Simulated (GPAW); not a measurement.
Pd:

```xyz
2
Lattice="2.7837 0.0000 0.0000 -1.3918 2.4107 0.0000 0.0000 0.0000 4.6289" Properties=species:S:1:pos:R:3 pbc="T T T"
Pd    0.0000    1.6071    1.1572
Pd    1.3918    0.8036    3.4717
```

This isn't the form of Pd at room conditions, which is fcc.

| Quantity | Value |
| --- | --- |
| Program | GPAW 26.7.0 |
| Task | relaxation of cell and atoms |
| Functional | PBEsol |
| Potentials or basis | PAW data sets generated in the run's folder for this functional |
| Cutoff | 600 eV |
| Basis | pw |
| k mesh | 8 × 8 × 4 |
| Occupations | fermi-dirac, width 0.05 eV |
| Spin | no spin polarisation |

At the start: pressure -9.9 GPa; volume 15.53 Å³/atom.

Q: Where does the relaxation end?

A: Over 4 steps the energy falls by 29.4 meV/atom and the volume is 14.67 Å³/atom (-5.6 %); space group P6_3/mmc (No. 194, to 0.05 Å).

Step by step:
```tsv
step	energy change (eV)	largest force (eV/Å)	pressure (GPa)	volume (Å³)
1	0.0000	0.0000	-9.86	31.06
2	-0.0334	0.0000	-6.73	30.43
3	-0.0585	0.0000	0.86	29.20
4	-0.0587	0.0000	-0.05	29.33
```

Final structure:
```
CELL_PARAMETERS angstrom
2.72965 0.00000 0.00000
-1.36483 2.36395 0.00000
0.00000 0.00000 4.54570
ATOMIC_POSITIONS crystal
Pd 0.33333 0.66667 0.25000
Pd 0.66667 0.33333 0.75000
```

Caveat: the real-space grid changes only in steps as the cell moves.

The PBEsol cell relaxation behind this (2 atoms in its input) took 69 s of wall time on one thread of Arm Neoverse V1. The host was shared with other jobs.
